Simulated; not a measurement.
## A series in amplitude on Li5NCl2

A normal mode of the cell frozen into a crystal at growing amplitude, by plane-wave density functional theory with PAW datasets, free energies less that of the undisturbed cell, pressure positive in compression; scalar-relativistic. The results are calculated, by an electronic-structure code.

The cell before atoms are moved (space group R-3m, No. 166):
```
cell vectors (Å)
   1.8235     1.0528     9.5974
  -1.8235     1.0528     9.5974
   0.0000    -2.1056     9.5974
atoms (fractions of the cell vectors)
Li  0.50000  0.50000  0.50000
Li  0.93350  0.93350  0.93350
Li  0.06650  0.06650  0.06650
Li  0.67420  0.67420  0.67420
Li  0.32580  0.32580  0.32580
N   0.00000  0.00000  0.00000
Cl  0.21830  0.21830  0.21830
Cl  0.78170  0.78170  0.78170
```

Settings of every row: functional PBE; dispersion none; spin none; wave cutoff 420 eV; k mesh 12x12x12; occupations gaussian; smearing width 0.05 eV; k shift 0x0x0; start relaxed.

Atom:
| element | mode x (displacement for amplitude 1) | mode y (displacement for amplitude 1) | mode z (displacement for amplitude 1) |
| --- | --- | --- | --- |
| Li | 0 | 0 | 0 |
| Li | -0.2368 | -0.2368 | 0 |
| Li | 0.2368 | 0.2368 | 0 |
| Li | 0.0166 | 0.0166 | 0 |
| Li | -0.0166 | -0.0166 | 0 |
| N | 0 | 0 | 0 |
| Cl | -0.7071 | -0.7071 | 0 |
| Cl | 0.7071 | 0.7071 | 0 |

Limits: the cell comes from a prototype or a list of computed structures and needn't be the stable phase.

| row | amplitude (Å of the largest displacement) | pressure (GPa) | energy change (meV a cell) | force along mode (eV/Å) |
| --- | --- | --- | --- | --- |
| 1 | -0.3 | 0.591 | 113.1 | 0.7689 |
| 2 | -0.15 | 0.168 | 27.7 | 0.3729 |
| 3 | 0 | 0.024 | 0 | 0 |
| 4 | 0.075 | ? | ? | ? |
| 5 | 0.225 | 0.363 | 60.6 | -0.5407 |
| 6 | 0.3 | 0.632 | 108.2 | -0.7316 |

Question: what pressure and energy change should row 4 give?

Worked fit of pressure. Take t = amplitude, in Å of the largest displacement. The shown rows have t = -0.3, -0.15, 0, 0.225, 0.3. Least squares give pressure = 0.0256 + 0.0582 × t + 6.502 × t² GPa; a straight line predicts inner rows, each left out in turn, worse (root mean square 0.27 against 0.0069 GPa). The rows lie off it by -0.002, 0.005, -0.002, -0.005, 0.004 (root mean square 0.0038 GPa). The withheld row has t = 0.075, so the fit gives 0.0256 + 0.0582 × (0.075) + 6.502 × (0.075)² = 0.067 GPa.

The calculation gave 0.061 GPa. The fit lies 0.006 GPa (9.8 % of the value, 0.99 % of the column's range) above it; its largest miss of a shown row is 0.005 GPa.

Worked fit of energy change. Take t = amplitude, in Å of the largest displacement. The shown rows have t = -0.3, -0.15, 0, 0.225, 0.3. Least squares give energy change = −0.44 − 7.3 × t + 1234.1 × t² meV a cell; a straight line predicts inner rows, each left out in turn, worse (root mean square 52 against 0.97 meV a cell). The rows lie off it by 0.3, -0.7, 0.4, 0.2, -0.2 (root mean square 0.4 meV a cell). The withheld row has t = 0.075, so the fit gives −0.44 − 7.3 × (0.075) + 1234.1 × (0.075)² = 6.0 meV a cell.

The calculation gave 6.8 meV a cell. The fit lies 0.8 meV a cell (12 % of the value, 0.71 % of the column's range) below it; its largest miss of a shown row is 0.7 meV a cell.

The other values of row 4: force along mode -0.1796 eV/Å.
